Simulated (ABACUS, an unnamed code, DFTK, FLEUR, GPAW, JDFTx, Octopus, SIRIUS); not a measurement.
# CsH: 8 runs at one level of theory

```xyz
2
Lattice="0.0000 3.1880 3.1880 3.1880 0.0000 3.1880 3.1880 3.1880 0.0000" Properties=species:S:1:pos:R:3 pbc="T T T"
Cs    0.0377    0.0137    0.0373
H     3.1863    3.2180    3.1716
```

Atoms were shifted at random by some hundredths of an Å from the given cell, which wasn't relaxed again for these runs.

Alike in all runs: task single point; functional PBEsol; k mesh 7 × 7 × 7; occupations fermi-dirac, width 0.05 eV; no spin polarisation; no spin-orbit coupling. Pressure is positive in compression and, in plane waves, holds the error of the finite cutoff.

```
                                        program and potentials  plane-wave cutoff (eV)  notes  pressure (GPa)  energy over the undisturbed cell (meV/atom)
             GPAW, PAW data sets generated for this functional                     600      -           -0.50                                         0.56
   ABACUS, PseudoDojo NC SR 0.4.1 PBEsol standard, plane waves                     993      -           -0.53                                         0.55
JDFTx, PseudoDojo-SR-PBEsol-0.4.1-standard with smoothed tails                     980      -           -0.54                                         0.55
            DFTK, PseudoDojo SR PBEsol 0.4.1 standard (PBEsol)                     980      -           -0.53                                         0.55
               unnamed, all-electron LAPW, scalar-relativistic                       -      -           -0.51                                            -
           Octopus, pseudodojo_pbesol (PseudoDojo 0.4, PBEsol)                       -      -               -                                         0.56
SIRIUS, PseudoDojo 0.4.1 PBEsol standard (scalar relativistic)                     983      -           -0.53                                         0.55
                                    FLEUR, all-electron, FLAPW                       -      -               -                                         0.55
```

Force on atom 2 (H), eV/Å:

```csv
program and potentials,x,y,z
"GPAW, PAW data sets generated for this functional",0.019,-0.008,0.026
"ABACUS, PseudoDojo NC SR 0.4.1 PBEsol standard, plane waves",0.019,-0.008,0.025
"JDFTx, PseudoDojo-SR-PBEsol-0.4.1-standard with smoothed tails",0.019,-0.008,0.025
"DFTK, PseudoDojo SR PBEsol 0.4.1 standard (PBEsol)",0.019,-0.008,0.025
"unnamed code, all-electron LAPW, scalar-relativistic",0.019,-0.008,0.025
"Octopus, pseudodojo_pbesol (PseudoDojo 0.4, PBEsol)",0.018,-0.008,0.025
"SIRIUS, PseudoDojo 0.4.1 PBEsol standard (scalar relativistic)",0.019,-0.008,0.025
"FLEUR, all-electron, FLAPW",0.019,-0.008,0.025
```

The pressure spans -0.54 (JDFTx, PseudoDojo-SR-PBEsol-0.4.1-standard with smoothed tails) to -0.50 GPa (GPAW, PAW data sets generated for this functional), with all-electron results at -0.51.

Differences between rows come from potentials, basis sets and numerical settings, since the functional is the same but for its coding. Runs on potential files found faulty are left out.

Run times: PBEsol single point in the unnamed code, 26 s on one thread. The hosts were shared, and the unnamed code was a development build.
